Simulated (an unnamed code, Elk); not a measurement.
# CdTe by two all-electron programs

```
CELL_PARAMETERS angstrom
0.00000 3.06656 3.06656
3.06656 0.00000 3.06656
3.06656 3.06656 0.00000
ATOMIC_POSITIONS crystal
Cd 0.00000 0.00000 0.00000
Te 0.50000 0.50000 0.50000
```

Atoms are numbered in the order listed.

Structure from Materials Project entry mp-2388 (possibly hypothetical), not relaxed further.

Spin–orbit coupling is left out, though it moves levels of the heavy atoms by tenths of an eV or more.

Levels of theory: DFT, PBE, all-electron LAPW, scalar-relativistic (unnamed code); DFT, PBE, all-electron APW+lo, Dirac cores, scalar-relativistic bands (Elk 11.2.3 with local patches).

For LAPW: a Γ-centred 10×10×10 k mesh, Fermi–Dirac smearing of 0.03 eV, basis error target 1 meV/atom, no spin polarisation. Elk uses a Γ-centred 8×8×8 k mesh, Fermi–Dirac smearing of 0.0544 eV, R·Kmax = 8 on the mean sphere radius, lmax = 10.

Levels are in eV from the Fermi level of each run, named by the unnamed code's filling and matched by band index.

(1) Give the gap or its absence and band levels at some symmetry points as each program finds them.

(2) How closely do the listed levels (all under 8 eV) agree, and where least?

Answers

(1) Gap: none: bands cross the Fermi level, a metal.
```json
{"quantity": "third level below zero at X (0.500, 0.000, 0.500)", "unnamed code": "-2.020", "Elk": "-1.992", "difference": "+0.028"}
{"quantity": "highest filled level at X (0.500, 0.000, 0.500)", "unnamed code": "-1.272", "Elk": "-1.233", "difference": "+0.039"}
{"quantity": "lowest empty level at X (0.500, 0.000, 0.500)", "unnamed code": "4.297", "Elk": "4.349", "difference": "+0.052"}
{"quantity": "third level below zero at U (0.625, 0.250, 0.625)", "unnamed code": "-3.777", "Elk": "-3.741", "difference": "+0.036"}
{"quantity": "highest filled level at U (0.625, 0.250, 0.625)", "unnamed code": "-1.420", "Elk": "-1.391", "difference": "+0.029"}
{"quantity": "lowest empty level at U (0.625, 0.250, 0.625)", "unnamed code": "0.711", "Elk": "0.747", "difference": "+0.036"}
{"quantity": "third empty level at U (0.625, 0.250, 0.625)", "unnamed code": "6.877", "Elk": "6.915", "difference": "+0.038"}
{"quantity": "third level below zero at L (0.500, 0.500, 0.500)", "unnamed code": "-5.077", "Elk": "-5.038", "difference": "+0.039"}
{"quantity": "highest filled level at L (0.500, 0.500, 0.500)", "unnamed code": "-0.041", "Elk": "-0.013", "difference": "+0.028"}
{"quantity": "lowest empty level at L (0.500, 0.500, 0.500)", "unnamed code": "2.723", "Elk": "2.762", "difference": "+0.039"}
{"quantity": "third empty level at L (0.500, 0.500, 0.500)", "unnamed code": "4.004", "Elk": "4.041", "difference": "+0.037"}
```

(2) On average within 37 meV; the largest difference is 52 meV, for the lowest empty level at X (0.500, 0.000, 0.500). Mesh, smearing or basis can differ between the runs, so the differences give a measure of numerical error and don't rank the programs.

Wall-clock with 2 atoms in the input: unnamed code, 14 s, on one thread (processor not recorded). The unnamed code was a development build.
